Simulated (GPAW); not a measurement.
Set up this calculation in GPAW 26.7.0, as an ASE script.

```
Task                      : band structure
Functional                : vdW-DF
Potentials or basis       : GPAW PAW data sets (gpaw-data 1.2.1)
Cutoff                    : 600 eV
Basis                     : pw
k mesh                    : 7 × 7 × 4
Occupations               : fermi-dirac, width 0.05 eV
Spin                      : spin-orbit coupling, no magnetisation
Maxiter                   : 150
Band path                 : GMKGALHA,LM,KH
Band points               : 60
spin axis theta (degrees) : 0
spin axis phi (degrees)   : 0
```

Crystal: TaS2.

```
Ta S
1.0
     3.35000    0.00000    0.00000
    -1.67500    2.90119    0.00000
     0.00000    0.00000    5.86000
Ta S
1 2
Direct
  0.00000 0.00000 0.00000
  0.66667 0.33333 0.75000
  0.33333 0.66667 0.25000
```

One way to write it, as run:

run.py

```python
import numpy as np
from ase.dft.bandgap import bandgap
from ase.io import write
from ase.spacegroup import crystal
from gpaw import GPAW, PW
from gpaw.spinorbit import soc_eigenstates

# Ta 1a
# S 2d
atoms = crystal(['Ta', 'S'],
                basis=[[0.0, 0.0, 0.0],
                       [0.6666666667, 0.3333333333, 0.75]],
                spacegroup=164, setting=1,  # P-3m1
                cellpar=[3.35, 3.35, 5.86, 90.0, 90.0, 120.0],
                primitive_cell=True)

calc = GPAW(mode=PW(600),
            xc={'name': 'vdW-DF', 'backend': 'libvdwxc'},
            kpts={'size': (7, 7, 4), 'gamma': True},
            occupations={'name': 'fermi-dirac', 'width': 0.05},
            nbands=25,
            convergence={'density': 1e-05, 'energy': 1e-05},
            maxiter=150,
            txt='gpaw.txt')
atoms.calc = calc
energy = atoms.get_potential_energy()
forces = atoms.get_forces()
calc.write('gs.gpw')
write('result.traj', atoms)
print(f'Energy: {energy:.6f} eV')
print('Forces (eV/A):')
print(forces.round(4))
print('Fermi level:', round(calc.get_fermi_level(), 4), 'eV')
print(f'Gap: {bandgap(calc)[0]:.4f} eV, direct: {bandgap(calc, direct=True)[0]:.4f} eV')

path = atoms.cell.bandpath('GMKGALHA,LM,KH', npoints=60, eps=1e-4)
bs_calc = calc.fixed_density(kpts=path, symmetry='off', nbands=39,
                             convergence={'bands': 'CBM+6.0', 'eigenstates': 1e-6}, txt='bands.txt')
bs = bs_calc.band_structure()
bs.write('bs.json')
print(f'Gap on the path: {bandgap(bs_calc)[0]:.4f} eV')

soc = soc_eigenstates(bs_calc, theta=0, phi=0)
np.savetxt('soc_bands.dat', soc.eigenvalues(), fmt='%.4f')
mesh = soc_eigenstates('gs.gpw', theta=0, phi=0)
np.savetxt('soc_mesh.dat', mesh.eigenvalues(), fmt='%.4f')
print('Fermi level with spin-orbit coupling:', round(mesh.fermi_level, 4), 'eV')
```

Potentials or basis: GPAW PAW data sets (gpaw-data 1.2.1), pw.

Command:

```console
$ OMP_NUM_THREADS=1 python run.py
```

Results of the run:

```
Largest force           : 1.708 eV/Å
Band gap along the path : none (metal or under the smearing width)
```

Caveat: spin-orbit coupling was added after a scalar SCF, so levels and gaps hold it while energy, forces, pressure and moments don't; this program's spin-orbit splittings come out too wide for heavy elements; the PAW data sets were made with another functional, which shifts forces and pressure a little.

It took 95 s on 1 thread of Arm Neoverse N1, with other jobs on the host, peak memory 0.35 GiB.
